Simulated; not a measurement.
Bands of CaHg

```
Ca Hg
1.0
     3.75465    0.00000    0.00000
     0.00000    3.75465    0.00000
     0.00000    0.00000    3.75465
Ca Hg
1 1
Direct
  0.00000 0.00000 0.00000
  0.50000 0.50000 0.50000
```

Atom numbers follow the list: Ca1, Hg2.

Structure from Materials Project entry mp-11286 (possibly hypothetical), not relaxed further.

Spin–orbit coupling is left out, though it moves levels of the heavy atoms by tenths of an eV or more.

Computed with DFT, PBEsol, all-electron LAPW, scalar-relativistic.

Numerical set-up: a Γ-centred 9×9×9 k mesh, Fermi–Dirac smearing of 0.08 eV, basis error target 0.25 meV/atom, no spin polarisation.

Points in fractions of the reciprocal vectors of this cell: Γ (0, 0, 0), X (0, 0.5, 0), M (0.5, 0.5, 0), R (0.5, 0.5, 0.5). The path joins them by straight lines in the order Γ–X–M–Γ–R–X–R–M; legs that retrace an earlier one aren't tabulated. Energies are in eV from the Fermi level.

(1) Metal or insulator at this level of theory?

(2) Tabulate bands 19 to 25, counted from the lowest band of the run, along the path.

Results:

(1) No gap opens: metallic or semimetallic.

(2) 
| k (1/Å) | point | band 19 | band 20 | band 21 | band 22 | band 23 | band 24 | band 25 |
| --- | --- | --- | --- | --- | --- | --- | --- | --- |
| 0.00 | Γ | -7.00 | -7.00 | -7.00 | 1.75 | 1.75 | 4.40 | 4.40 |
| 0.21 |  | -7.02 | -7.02 | -6.99 | 1.35 | 1.74 | 3.51 | 3.51 |
| 0.42 |  | -7.06 | -6.98 | -6.55 | -0.11 | 1.71 | 2.83 | 2.83 |
| 0.63 |  | -7.11 | -6.96 | -5.62 | -1.84 | 1.68 | 2.40 | 2.40 |
| 0.84 | X | -7.13 | -6.96 | -4.91 | -2.84 | 1.67 | 2.26 | 2.26 |
| 1.05 |  | -7.14 | -6.99 | -4.84 | -2.59 | 1.79 | 1.95 | 2.43 |
| 1.26 |  | -7.07 | -6.96 | -4.62 | -1.91 | 1.09 | 2.02 | 2.90 |
| 1.46 |  | -7.15 | -6.77 | -4.22 | -1.03 | 0.04 | 1.93 | 3.46 |
| 1.67 | M | -7.18 | -6.70 | -3.96 | -0.50 | -0.50 | 1.64 | 3.74 |
| 1.97 |  | -7.14 | -6.83 | -4.58 | -0.61 | -0.19 | 2.13 | 3.33 |
| 2.27 |  | -7.09 | -7.05 | -5.89 | 0.15 | 0.55 | 2.29 | 2.94 |
| 2.56 |  | -7.02 | -7.00 | -6.94 | 1.36 | 1.45 | 2.69 | 3.29 |
| 2.86 | Γ | -7.00 | -7.00 | -7.00 | 1.75 | 1.75 | 4.40 | 4.40 |
| 3.22 |  | -7.04 | -7.04 | -6.77 | 1.39 | 1.39 | 2.12 | 3.50 |
| 3.58 |  | -7.11 | -7.11 | -5.36 | 0.65 | 0.65 | 1.27 | 3.04 |
| 3.94 |  | -6.82 | -6.82 | -3.57 | -0.29 | -0.29 | 1.22 | 3.70 |
| 4.31 | R | -6.68 | -6.68 | -1.82 | -0.74 | -0.74 | -0.74 | 5.03 |
| 4.60 |  | -6.82 | -6.74 | -3.14 | -0.74 | -0.32 | 1.06 | 3.72 |
| 4.90 |  | -7.09 | -6.90 | -4.25 | -1.33 | 0.71 | 2.65 | 2.78 |
| 5.19 |  | -7.12 | -7.03 | -4.77 | -2.36 | 1.79 | 1.93 | 2.49 |
| 5.49 | X | -7.13 | -6.96 | -4.91 | -2.84 | 1.67 | 2.26 | 2.26 |
| 6.67 | R | -6.68 | -6.68 | -1.82 | -0.74 | -0.74 | -0.74 | 5.03 |
| 6.88 |  | -6.78 | -6.69 | -2.65 | -0.70 | -0.70 | 0.52 | 3.76 |
| 7.09 |  | -7.01 | -6.69 | -3.42 | -0.61 | -0.61 | 2.45 | 2.62 |
| 7.30 |  | -7.21 | -6.69 | -3.83 | -0.53 | -0.53 | 1.89 | 3.86 |
| 7.51 | M | -7.18 | -6.70 | -3.96 | -0.50 | -0.50 | 1.64 | 3.74 |

Timing: the run behind this (2 atoms in its input) took 12 s on one thread (processor not recorded). The program was a development build.
